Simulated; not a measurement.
Crystal: TiAu.

```xyz
2
Lattice="3.2540 0.0000 0.0000 0.0000 3.2540 0.0000 0.0000 0.0000 3.2540" Properties=species:S:1:pos:R:3 pbc="T T T"
Au    0.0000    0.0000    0.0000
Ti    1.6270    1.6270    1.6270
```

Measurements of this composition are mostly on another form, of space group No. 51.

| Quantity | Value |
| --- | --- |
| Program | unnamed code |
| Task | relaxation of cell and atoms |
| Functional | PBEsol |
| Potentials or basis | built-in PAW |
| Cutoff | 420 eV (not typed: the program's choice for these potentials) |
| k mesh | 8 × 8 × 8 |
| Occupations | fermi-dirac, width 0.05 eV |
| Spin | no spin polarisation |

At the start: volume 17.23 Å³/atom.

**Question.** Where does the relaxation end?

**Answer.** It ends after 4 steps and the volume is 16.65 Å³/atom (-3.3 %); space group Pm-3m (No. 221, to 0.05 Å).

Step by step:
```tsv
step	energy change (eV)	largest force (eV/Å)	volume (Å³)
1	0.0000	0.0000	34.46
2	-0.0184	0.0000	33.42
3	-0.0186	0.0000	33.31
4	-0.0184	0.0000	33.31
```

Final structure:
```cif
data_structure
_symmetry_space_group_name_H-M 'P 1'
_symmetry_Int_Tables_number 1
_cell_length_a 3.2175
_cell_length_b 3.2175
_cell_length_c 3.2175
_cell_angle_alpha 90.000
_cell_angle_beta 90.000
_cell_angle_gamma 90.000
_cell_volume 33.31
loop_
_atom_site_label
_atom_site_type_symbol
_atom_site_fract_x
_atom_site_fract_y
_atom_site_fract_z
_atom_site_occupancy
Au1 Au 0.00000 0.00000 0.00000 1
Ti1 Ti 0.50000 0.50000 0.50000 1
```

Caveat: the plane-wave basis is chosen anew once the cell has moved, so the energies of steps on either side of that aren't comparable; the PAW data sets come from PBE, with cores solved anew for the run's functional, which leaves a small shift of forces and pressure.

Run time: the PBEsol cell relaxation behind this (2 atoms in its input) took 11 s on 2 threads of Intel Xeon at 2.5 GHz (Skylake/Cascade Lake), with a peak memory of 0.36 GiB. The command was `dft run input.yaml --threads 2 --pin off --max-ram 5632MiB --backend cpu --events-out ev --progress --plain --runs-dir out`. The host was shared, and the program was a development build.
